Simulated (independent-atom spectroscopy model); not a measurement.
# Cs₂LiGaF₆: X-ray fluorescence

Material: Cs₂LiGaF₆, density 4.407 g/cm³ (from a cell in the Crystallography Open Database). Simulated primary fluorescence of a thick homogeneous sample (Sherman equation, xraylib cascade cross sections); no secondary enhancement or detector response. Only a fixed set of main lines is modelled (Kα, Kβ; from Sc Lℓ, Lη, Lα, Lβ1-4,6,15, Lγ1-3; from Gd Mα and Mβ, which are rough), and Siegbahn partners within 80 eV are merged at their weighted mean. Lines under 1 keV or 0.3 % are left out.

Conditions: 15 keV photons, incidence 30°, take-off 60° from the surface.

```csv
energy (keV),assignment,relative intensity,depth (μm)
3.795,Cs Lℓ,0.41,4.2
4.285,"Cs Lα1,2",13.7,5.4
4.620,Cs Lβ1,9.2,6.3
4.690,"Cs Lβ3,4",5.2,6.5
4.935,"Cs Lβ2,15",2.7,7.1
5.281,Cs Lγ1,0.95,4.2
5.549,"Cs Lγ2,3",0.66,3.7
9.243,"Ga Kα1,2",100.0,8.8
10.263,"Ga Kβ1,3",16.5,10
```

The depth is the 1/e sampling depth of each line in this geometry.

Question: How do the shares of the listed intensity compare with the atomic fractions?

Answer: Ga: 78.0 % of the intensity, 10.0 % of the atoms; Cs: 22.0 % of the intensity, 20.0 % of the atoms. Excitation, fluorescence yield and absorption in the matrix differ from line to line. No peak is listed for Li, F (not excited, outside the range or under the cut).
